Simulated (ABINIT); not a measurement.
# Cr (Im-3m) in ABINIT: a series of runs

The runs below take Cr through single point, with PBE.

Program: ABINIT 10.8.3 (patched build). These are calculated values, not measurements. Logs are shortened: lines on timing, memory, paths and dates and some standing lists are left out, and cuts for length are marked. The log counts tension as positive stress, the text compression.

## (1) Starting point

The structure is cubic, space group Im-3m (No. 229). The conventional cell has a = 2.969 Å, b = 2.969 Å, c = 2.969 Å, α = 90.00°, β = 90.00°, γ = 90.00°. Around Cr (site symmetry m-3m) lie 8 Cr at 2.57 Å.

## (2) Single point, PBE

run.abi reads:

```
# Pseudopotentials
pp_dirpath "./"
pseudos "Cr.GGA_PBE-JTH.xml"

# Structure
acell 3*1.0 Angstrom
rprim
    -1.4844496776     1.4844496776     1.4844496776
     1.4844496776    -1.4844496776     1.4844496776
     1.4844496776     1.4844496776    -1.4844496776
ntypat 1
znucl 24
natom 1
typat 1
xred
     0.0000000000     0.0000000000     0.0000000000

# Plane-wave basis
ecut 23.0
pawecutdg 45.0
pawxcdev 0

# k points
kptopt 1
ngkpt 12 12 12
nshiftk 1
shiftk 0.0 0.0 0.0

# Exchange and correlation
ixc 11

# Bands and occupations
nband 11
occopt 3
tsmear 0.05 eV

# SCF cycle
nstep 100
tolvrs 1.0e-9

# Output
iomode 3
prtwf 0
prtden 0
prteig 0
prtebands 0
enunit 2
```

Potentials or basis: JTH PAW PBE v2.0.

Command:

```bash
$ abinit run.abi > log 2>&1
```

run.abo:

```text
.Version 10.8.3 of ABINIT
 Symmetries : space group Im -3 m (#229); Bravais cI (body-center cubic)
================================================================================
 Values of the parameters that define the memory need of the present run
     intxc =       0    ionmov =       0      iscf =      17    lmnmax =      18
     lnmax =       6     mgfft =      24  mpssoang =       3    mqgrid =    3001
     natom =       1  nloc_mem =       2    nspden =       1   nspinor =       1
    nsppol =       1      nsym =      48    n1xccc =       1    ntypat =       1
    occopt =       3   xclevel =       2
       mpw =         475          nfft =       13824          nkpt =          72
 PAW method is used; the additional fine FFT grid is defined by:
   mgfftf=        30    nfftf =     27000
================================================================================
================================================================================

--------------------------------------------------------------------------------
------------- Echo of variables that govern the present computation ------------
--------------------------------------------------------------------------------
 -outvars: echo values of preprocessed input variables --------
            acell      1.8897261259E+00  1.8897261259E+00  1.8897261259E+00 Bohr
              amu      5.19961000E+01
             ecut      2.30000000E+01 Hartree
           enunit           2
                       outvar_i_n : Printing only first  50 k-points.
              ixc          11
                       outvar_i_n : Printing only first  50 k-points.
         kptrlatt       12    0    0      0   12    0      0    0   12
          kptrlen      5.83050565E+01
            natom           1
            nband          11
            ngfft          24      24      24
          ngfftdg          30      30      30
             nkpt          72
            nstep         100
             nsym          48
           ntypat           1
                       prtocc : prtvol=0, do not print more k-points.
           occopt           3
        pawecutdg      4.50000000E+01 Hartree
         pawxcdev           0
           prtden           0
        prtebands           0
           prteig           0
            prtwf           0
            rprim     -1.4844496776E+00  1.4844496776E+00  1.4844496776E+00
                       1.4844496776E+00 -1.4844496776E+00  1.4844496776E+00
                       1.4844496776E+00  1.4844496776E+00 -1.4844496776E+00
          spgroup         229
           tolvrs      1.00000000E-09
           tsmear      1.83746611E-03 Hartree
            typat      1
           useylm           1
                       outvars : Printing only first  50 k-points.
            znucl       24.00000

================================================================================

 chkinp: Checking input parameters for consistency.

================================================================================
== DATASET  1 ==================================================================

--- !DatasetInfo
iteration_state: {dtset: 1, }
dimensions: {natom: 1, nkpt: 72, mband: 11, nsppol: 1, nspinor: 1, nspden: 1, mpw: 475, }
cutoff_energies: {ecut:  23.0, pawecutdg:  45.0, }
electrons: {nelect:   1.40000000E+01, charge:   0.00000000E+00, occopt:   3.00000000E+00, tsmear:   1.83746611E-03, }
meta: {optdriver: 0, ionmov: 0, optcell: 0, iscf: 17, paral_kgb: 0, }
...

 Exchange-correlation functional for the present dataset will be:
  GGA: Perdew-Burke-Ernzerhof functional - ixc=11
  J.P.Perdew, K.Burke, M.Ernzerhof, PRL 77, 3865 (1996)

 Real(R)+Recip(G) space primitive vectors, cartesian coordinates (Bohr,Bohr^-1):
 R(1)= -2.8052033  2.8052033  2.8052033  G(1)=  0.0000000  0.1782402  0.1782402
 R(2)=  2.8052033 -2.8052033  2.8052033  G(2)=  0.1782402  0.0000000  0.1782402
 R(3)=  2.8052033  2.8052033 -2.8052033  G(3)=  0.1782402  0.1782402  0.0000000
 Unit cell volume ucvol=  8.8298440E+01 bohr^3
 Angles (23,13,12)=  1.09471221E+02  1.09471221E+02  1.09471221E+02 degrees

 Coarse grid specifications (used for wave-functions):

 getcut: wavevector=  0.0000  0.0000  0.0000  ngfft=  24  24  24
         ecut(hartree)=     23.000   => boxcut(ratio)=   2.28801

 getcut : COMMENT -
  Note that boxcut > 2.2 ; recall that boxcut=Gcut(box)/Gcut(sphere) = 2
  is sufficient for exact treatment of convolution.
  Such a large boxcut is a waste : you could raise ecut
  e.g. ecut=   30.101095 Hartrees makes boxcut=2

 Fine grid specifications (used for densities):

 getcut: wavevector=  0.0000  0.0000  0.0000  ngfft=  30  30  30
         ecut(hartree)=     45.000   => boxcut(ratio)=   2.04468

--- Pseudopotential description ------------------------------------------------
- pspini: atom type   1  psp file is ./Cr.GGA_PBE-JTH.xml
 Pseudopotential format is: paw10
 basis_size (lnmax)=  6 (lmn_size= 18), orbitals=   0   0   1   1   2   2
 Spheres core radius: rc_sph= 2.10817612
 Shapefunction is SIN type: shapef(r)=[sin(pi*r/rshp)/(pi*r/rshp)]**2
 Radius for shape functions =  1.80035846
 Compensation charge density is not taken into account in XC energy/potential

   3.78186631E+02                                ecore*ucvol(ha*bohr**3)
--------------------------------------------------------------------------------

[... 7 lines left out ...]

     iter   Etot(hartree)      deltaE(h)  residm     nres2
 ETOT  1  -86.471420218935    -8.647E+01 5.475E+00 3.200E+01
 ETOT  2  -87.466741637909    -9.953E-01 1.049E-01 2.799E+01
 ETOT  3  -87.404774344951     6.197E-02 3.577E-02 4.684E+00
 ETOT  4  -87.411976053827    -7.202E-03 1.282E-02 5.805E+00
 ETOT  5  -87.435321368112    -2.335E-02 4.362E-03 7.596E+00
 ETOT  6  -87.415782389637     1.954E-02 2.800E-03 1.405E+00
 ETOT  7  -87.415184131354     5.983E-04 2.535E-03 7.338E-01
 ETOT  8  -87.414044368794     1.140E-03 1.442E-03 2.584E-01
 ETOT  9  -87.413864159349     1.802E-04 1.125E-03 9.059E-02
 ETOT 10  -87.413862577383     1.582E-06 8.628E-04 8.273E-02
 ETOT 11  -87.413778647863     8.393E-05 6.881E-04 5.253E-02
 ETOT 12  -87.413687270789     9.138E-05 4.044E-04 8.505E-03
 ETOT 13  -87.413701988859    -1.472E-05 4.447E-04 1.794E-03
 ETOT 14  -87.413700761954     1.227E-06 3.088E-04 9.150E-04
 ETOT 15  -87.413700725382     3.657E-08 3.164E-04 6.676E-04
 ETOT 16  -87.413700776659    -5.128E-08 2.873E-04 1.338E-04
 ETOT 17  -87.413700573474     2.032E-07 2.108E-04 2.880E-05
 ETOT 18  -87.413700537961     3.551E-08 2.682E-04 1.777E-05
 ETOT 19  -87.413700500127     3.783E-08 1.257E-04 1.258E-07
 ETOT 20  -87.413700504156    -4.029E-09 2.378E-04 2.319E-08
 ETOT 21  -87.413700504295    -1.385E-10 7.336E-05 1.259E-08
 ETOT 22  -87.413700504267     2.781E-11 2.043E-04 5.844E-10

 At SCF step   22       nres2   =  5.84E-10 < tolvrs=  1.00E-09 =>converged.

 Cartesian components of stress tensor (hartree/bohr^3)
  sigma(1 1)=  8.48715688E-04  sigma(3 2)=  0.00000000E+00
  sigma(2 2)=  8.48715688E-04  sigma(3 1)=  0.00000000E+00
  sigma(3 3)=  8.48715688E-04  sigma(2 1)=  0.00000000E+00

--- !ResultsGS
iteration_state: {dtset: 1, }
comment   : Summary of ground state results
lattice_vectors:
- [ -2.8052033,   2.8052033,   2.8052033, ]
- [  2.8052033,  -2.8052033,   2.8052033, ]
- [  2.8052033,   2.8052033,  -2.8052033, ]
lattice_lengths: [   4.85875,    4.85875,    4.85875, ]
lattice_angles: [109.471, 109.471, 109.471, ] # degrees, (23, 13, 12)
lattice_volume:   8.8298440E+01
convergence: {deltae:  2.781E-11, res2:  5.844E-10, residm:  2.043E-04, diffor: null, }
etotal    :  -8.74137005E+01
entropy   :   0.00000000E+00
fermie    :   3.33208918E-01
cartesian_stress_tensor: # hartree/bohr^3
- [  8.48715688E-04,   0.00000000E+00,   0.00000000E+00, ]
- [  0.00000000E+00,   8.48715688E-04,   0.00000000E+00, ]
- [  0.00000000E+00,   0.00000000E+00,   8.48715688E-04, ]
pressure_GPa:  -2.4970E+01
xred      :
- [  0.0000E+00,   0.0000E+00,   0.0000E+00, Cr]
cartesian_forces: # hartree/bohr
- [ -0.00000000E+00,  -0.00000000E+00,  -0.00000000E+00, ]
force_length_stats: {min:   0.00000000E+00, max:   0.00000000E+00, mean:   0.00000000E+00, }
...

 Integrated electronic density in atomic spheres:
 ------------------------------------------------
 Atom  Sphere_radius  Integrated_density
    1        2.10818         12.06059149

================================================================================

 ----iterations are completed or convergence reached----

 Mean square residual over all n,k,spin=   53.640E-08; max=  20.430E-05
 reduced coordinates (array xred) for    1 atoms
       0.000000000000      0.000000000000      0.000000000000
 rms dE/dt=  0.0000E+00; max dE/dt=  0.0000E+00; dE/dt below (all hartree)
    1       0.000000000000      0.000000000000      0.000000000000

 cartesian coordinates (angstrom) at end:
    1      0.00000000000000     0.00000000000000     0.00000000000000

 cartesian forces (hartree/bohr) at end:
    1     -0.00000000000000    -0.00000000000000    -0.00000000000000
 frms,max,avg= 0.0000000E+00 0.0000000E+00   0.000E+00  0.000E+00  0.000E+00 h/b

 cartesian forces (eV/Angstrom) at end:
    1     -0.00000000000000    -0.00000000000000    -0.00000000000000
 frms,max,avg= 0.0000000E+00 0.0000000E+00   0.000E+00  0.000E+00  0.000E+00 e/A
 length scales=  1.889726125908  1.889726125908  1.889726125908 bohr
              =  1.000000000000  1.000000000000  1.000000000000 angstroms
 Fermi (or HOMO) energy (hartree) =   0.33321   Average Vxc (hartree)=  -0.46120
 Eigenvalues (hartree) for nkpt=  72  k points:
 kpt#   1, nband= 11, wtk=  0.00058, kpt=  0.0000  0.0000  0.0000 (reduced coord)
  -2.30894   -1.24021   -1.24021   -1.24021    0.05527    0.30591    0.30591    0.30591
   0.37069    0.37069    1.12406
      occupation numbers for kpt#   1
   2.00000    2.00000    2.00000    2.00000    2.00000    2.00000    2.00000    2.00000
   0.00000    0.00000    0.00000
 prteigrs : prtvol=0 or 1, do not print more k-points.

 Fermi (or HOMO) energy (eV) =   9.06708   Average Vxc (eV)= -12.54988
 Eigenvalues (   eV  ) for nkpt=  72  k points:
 kpt#   1, nband= 11, wtk=  0.00058, kpt=  0.0000  0.0000  0.0000 (reduced coord)
 -62.82952  -33.74789  -33.74789  -33.74789    1.50393    8.32425    8.32425    8.32425
  10.08692   10.08692   30.58731
 prteigrs : prtvol=0 or 1, do not print more k-points.

--- !EnergyTerms
iteration_state     : {dtset: 1, }
comment             : Components of total free energy in Hartree
kinetic             :  1.50991053827607E+01
hartree             :  1.74635458928746E+01
xc                  : -4.69718186672477E+00
Ewald energy        : -6.35684538755965E+01
psp_core            :  4.28304996089374E+00
local_psp           : -5.05872551065731E+01
PAW spherical_terms : -5.40634070935199E+00
internal            : -8.74135303217174E+01
'-kT*entropy'       : -1.96422330855242E-04
total_energy        : -8.74137267440482E+01
total_energy_eV     : -2.37864868163294E+03
...

--- !EnergyTermsDC
iteration_state     : {dtset: 1, }
comment             : '"Double-counting" decomposition of free energy'
band_energy         : -1.05857963005648E+01
Ewald energy        : -6.35684538755965E+01
psp_core            :  4.28304996089374E+00
xc_dc               : -1.60456388014495E+01
PAW spherical_terms : -1.49666506521893E+00
internal            : -8.74135040819360E+01
'-kT*entropy'       : -1.96422330855242E-04
total_energy_dc     : -8.74137005042669E+01
total_energy_dc_eV  : -2.37864796761211E+03
...

--- !EnergyTermsWithPAWCore
iteration_state     : {dtset: 1, }
comment             : 'Components of total free energy, including PAW core contributions'
Total energy        : -1.05087078567457E+03
Total energy DC     : -1.05087075943479E+03
Total energy (eV)   : -2.85956508436083E+04
Total energy DC (eV): -2.85956501295874E+04
...

 Cartesian components of stress tensor (hartree/bohr^3)
  sigma(1 1)=  8.48715688E-04  sigma(3 2)=  0.00000000E+00
  sigma(2 2)=  8.48715688E-04  sigma(3 1)=  0.00000000E+00
  sigma(3 3)=  8.48715688E-04  sigma(2 1)=  0.00000000E+00

-Cartesian components of stress tensor (GPa)         [Pressure= -2.4970E+01 GPa]
- sigma(1 1)=  2.49700776E+01  sigma(3 2)=  0.00000000E+00
- sigma(2 2)=  2.49700776E+01  sigma(3 1)=  0.00000000E+00
- sigma(3 3)=  2.49700776E+01  sigma(2 1)=  0.00000000E+00

== END DATASET(S) ==============================================================
================================================================================

 -outvars: echo values of variables after computation  --------
            acell      1.8897261259E+00  1.8897261259E+00  1.8897261259E+00 Bohr
           etotal     -8.7413700504E+01
            fcart     -0.0000000000E+00 -0.0000000000E+00 -0.0000000000E+00
            rprim     -1.4844496776E+00  1.4844496776E+00  1.4844496776E+00
                       1.4844496776E+00 -1.4844496776E+00  1.4844496776E+00
                       1.4844496776E+00  1.4844496776E+00 -1.4844496776E+00
           strten      8.4871568814E-04  8.4871568814E-04  8.4871568814E-04
                       0.0000000000E+00  0.0000000000E+00  0.0000000000E+00
 Calculation completed.
```

It took 23 s on 1 thread of Arm Neoverse V1, shared host; peak memory 0.09 GiB.

Results:

```yaml
Free_energy: -2378.6480 eV
Pressure: -25.0 GPa
Band_gap_on_the_k_mesh: none (metal or under the smearing width)
Valence_electrons_inside_the_program's_atomic_spheres: Cr 12.06 (radii [1.1156] Å)
```

Levels at points of the mesh, in eV from the Fermi level:
```
           k point  band 3  band 4  band 5  band 6  band 7  band 8  band 9  band 10  band 11
(0.00, 0.00, 0.00)  -42.81  -42.81   -7.56   -0.74   -0.74   -0.74    1.02     1.02    21.52
(0.50, 0.00, 0.00)  -43.01  -42.82   -3.88   -2.05    0.95    0.99    1.29     2.42     8.37
(0.50, 0.50, 0.50)  -43.25  -43.25   -3.60   -3.60    2.10    2.10    2.10     9.64     9.64
```

Caveat: the run has no spin polarisation. Spin polarisation is off, so any magnetic state and its effect on volume and gap are missing.

(Continued in part 2 of 2.)
